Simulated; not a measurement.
A plane-wave DFT run (scalar-relativistic PAW potentials unless the input names others): input and command.

```yaml
crystal:
  lattice:
    - [3.1841860667, 0.0, 0.0]
    - [0.0, 3.1841860667, 0.0]
    - [0.0, 0.0, 3.1841860667]
  atoms:
    - { symbol: W, position: [0.0, 0.0, 0.0] }
    - { symbol: W, position: [0.5, 0.5, 0.5] }
basis:
  ecutwfc: 420
kpoints:
  mp_grid: { grid: [14, 14, 14] }
hamiltonian:
  xc: pbe
scf:
  occupations: { method: gaussian, width: 0.1 }
  max_iter: 75
output:
  forces: true
  eigenvalues: true
  stress: true
total_charge: 4
```

```bash
dft run input.yaml --threads 1 --pin off --max-ram 2560MiB --backend cpu --events-out ev --progress --plain --runs-dir out
```

Abridged log:
```
Basis set: ecut = 420 eV, 619 PW (Γ), exchange–correlation on 48×48×48 points (8 copies of the dense FFT grid, shifted against one another)
Bands: 16, of which v1, the nominal top of the filled ones, is band 12 counted from 1 (11 counted from 0)
Symmetry: 96 space group operations
k-points: 120 of 2744
SCF iter   1: F=—  HF=-20862.503749 eV  |F-HF|=—  |Δ(HF+E_count)|=         —  Δρ=2.43e-1  dr2=1.86e1  ethr=1.77e-3  ⟨swp⟩=5.2  Hψ=8904  notcnv=0
SCF iter   2: F=—  HF=-20856.095157 eV  |F-HF|=—  |Δ(HF+E_count)|=    6.41e0  Δρ=1.28e-1  dr2=5.52e0  ethr=1.77e-3  ⟨swp⟩=3.0  Hψ=5287  notcnv=0  defer=2
SCF iter   3: F=—  HF=-20853.554601 eV  |F-HF|=—  |Δ(HF+E_count)|=    2.54e0  Δρ=8.29e-3  dr2=9.42e-3  ethr=1.77e-3  ⟨swp⟩=3.8  Hψ=5151  notcnv=0  defer=3
SCF iter   4: F=—  HF=-20853.559052 eV  |F-HF|=—  |Δ(HF+E_count)|=   4.45e-3  Δρ=9.69e-4  dr2=2.06e-4  ethr=3.93e-5  ⟨swp⟩=2.9  Hψ=4277  notcnv=0  defer=1
SCF iter   5: F=—  HF=-20853.558967 eV  |F-HF|=—  |Δ(HF+E_count)|=   8.51e-5  Δρ=3.75e-5  dr2=3.29e-7  ethr=8.57e-7  ⟨swp⟩=2.0  Hψ=3091  notcnv=0  defer=1
SCF iter   6: F=—  HF=-20853.558954 eV  |F-HF|=—  |Δ(HF+E_count)|=   1.27e-5  Δρ=2.31e-6  dr2=3.92e-10  ethr=4.17e-10  ⟨swp⟩=7.0  Hψ=9982  notcnv=0
SCF iter   7: F=-20853.558954 eV  HF=-20853.558954 eV  |F-HF|=3.64e-12  |Δ(HF+E_count)|=  1.24e-10  Δρ=2.09e-7  dr2=4.67e-12  ethr=1.63e-12  ⟨swp⟩=1.0  Hψ=5697  notcnv=0
SCF 1 converged in 7 iterations: F = -20853.558954 eV  dr2 = 4.67e-12
SCF converged after 7 iterations
Free energy (F): -20853.558954 eV
Harris-Foulkes:  -20853.558954 eV  (|F-HF|=3.64e-12)
Internal energy: -20853.547201 eV  (E = F + TS)
E sigma→0 (E₀):  -20853.553078 eV
Entropy (-TS):   -0.011753 eV (-5.876 meV/atom)
Fermi energy:    20.540261 eV
--- Forces (eV/Å), atoms counted from 1 ---
  atom   1  W      0.00000000     0.00000000     0.00000000
  atom   2  W      0.00000000     0.00000000     0.00000000
--- Stress (GPa, compression-positive) ---
      118.558717       0.000000       0.000000
        0.000000     118.558717       0.000000
        0.000000       0.000000     118.558717
  P = ⅓ Tr σ = 118.5587 GPa (1185.587 kbar)
```

Task: What is wrong with this input?

Result: The fault is a net charge on a solid that should be neutral, 4 electrons a cell too few, offset by a uniform background, so that energy and pressure hang on that convention (total_charge: not typed → 4, the first being the value of the sound run). Setting it back cures it. The run converged all the same, with a total energy on another zero, pressure 118.56 GPa (with the neutralising background of the charged cell), largest force 0.000 eV/Å, no gap on the mesh, so convergence alone doesn't show that an input is right. A reference run on usual settings, whose relaxation ended at this geometry, converged, and the end of its own relaxation has pressure 0.00 GPa, largest force 0.000 eV/Å, no gap on the mesh.

Time: 4 s on 1 thread of AMD EPYC 7R43 64-Core Processor (Zen 3) (shared host), peak memory 0.39 GiB.